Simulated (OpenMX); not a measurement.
Crystal: Cu3N.

```
Cu N
1.0
     3.80700    0.00000    0.00000
     0.00000    3.80700    0.00000
     0.00000    0.00000    3.80700
Cu N
3 1
Cartesian
  0.0000 0.0000 1.9035
  0.0000 1.9035 0.0000
  1.9035 0.0000 0.0000
  0.0000 0.0000 0.0000
```

| Quantity | Value |
| --- | --- |
| Program | OpenMX 3.8.5 |
| Task | single point |
| Functional | PBE |
| Potentials or basis | OpenMX 2013 PBE set, Cu6.0H-s3p2d2, N6.0-s2p2d1, grid cutoff 500 Ry |
| k mesh | 7 × 7 × 7 |
| Occupations | fermi-dirac, width 0.05 eV |
| Spin | no spin polarisation |

On this cell: pressure 5.5 GPa; largest force zero by symmetry; band gap on the k mesh 1.07 eV, indirect (least direct gap 1.49 eV).

The same run follows on a disturbed copy (atoms moved at random, drawn with an rms of 0.05 Å):

```
CELL_PARAMETERS angstrom
3.80700 0.00000 0.00000
0.00000 3.80700 0.00000
0.00000 0.00000 3.80700
ATOMIC_POSITIONS crystal
Cu 0.00492 0.00251 0.49695
Cu 0.99344 0.49812 0.00035
Cu 0.50022 0.00218 0.99329
N 0.99667 0.00218 0.01248
```

**Question.** What changes?

**Answer.** The energy moves by +9.6 meV/atom; pressure 5.6 GPa; largest force 1.211 eV/Å; band gap on the k mesh 1.06 eV, indirect (least direct gap 1.47 eV).

Forces on the atoms (eV/Å):
```
Cu  -0.031 -0.016  1.117
Cu   0.059  0.327 -0.066
Cu  -0.295 -0.015  0.030
N    0.255 -0.291 -1.148
```

The forces don't sum to zero, so they hold noise of the program's grid.

Caveats: an odd mesh through Γ misses points on the zone boundary, where band edges often lie; the basis of atomic orbitals isn't converged, which shifts pressures, moduli and gaps.

Cost: of two timed runs behind this (PBE single point; inputs of 4 atoms), the shorter took 1.8 min of wall time and the longer 1.9 min, on one thread of Arm Neoverse V2. Launch command: `openmx Cu3N.dat -nt 1 > Cu3N.std`. The hosts were shared with other jobs, which can slow a run.
